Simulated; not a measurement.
Te2Pd (Merenskyite):

```xyz
3
Lattice="4.0365 0.0000 0.0000 -2.0183 3.4957 0.0000 0.0000 0.0000 5.1262" Properties=species:S:1:pos:R:3 pbc="T T T"
Te    2.0183    1.1652    3.8446
Te    0.0000    2.3305    1.2815
Pd    0.0000    0.0000    0.0000
```

| Item | Value |
| --- | --- |
| Program | unnamed code |
| Task | relaxation of cell and atoms |
| Functional | PBE |
| Dispersion | D4 |
| Potentials or basis | built-in PAW |
| Cutoff | 420 eV (not typed: the program's choice for these potentials) |
| k mesh | 8 × 8 × 5 |
| Occupations | fermi-dirac, width 0.05 eV |
| Spin | no spin polarisation |

At the start: volume 24.11 Å³/atom.

Question: How do energy, volume and symmetry change on relaxing?

Answer: It ends after 6 steps and the volume is 24.00 Å³/atom (-0.4 %); space group P-3m1 (No. 164, to 0.05 Å).

The path:
```
step  energy change (eV)  largest force (eV/Å)  volume (Å³)
   1              0.0000                0.9677        72.33
   2             -0.0285                0.7307        72.86
   3             -0.0981                0.0718        72.59
   4             -0.0998                0.0168        71.83
   5             -0.0999                0.0006        72.01
   6             -0.0998                0.0006        72.01
```

Final structure:
```
Te Pd
1.0
     4.05097    0.00000    0.00000
    -2.02549    3.50825    0.00000
     0.00000    0.00000    5.06719
Te Pd
2 1
Direct
  0.66667 0.33333 0.72903
  0.33333 0.66667 0.27097
  0.00000 0.00000 0.00000
```

Caveat: the plane-wave basis is chosen anew once the cell has moved, so the energies of steps on either side of that aren't comparable.

Cost: the PBE+D4 cell relaxation behind this (3 atoms in its input) took 60 s (wall time) on 2 threads of Intel Xeon at 2.5 GHz (Skylake/Cascade Lake), with a peak memory of 0.42 GiB. Launch command: `dft run input.yaml --threads 2 --pin off --max-ram 5632MiB --backend cpu --events-out ev --progress --plain --runs-dir out`. The host was shared with other jobs. The program was a development build.
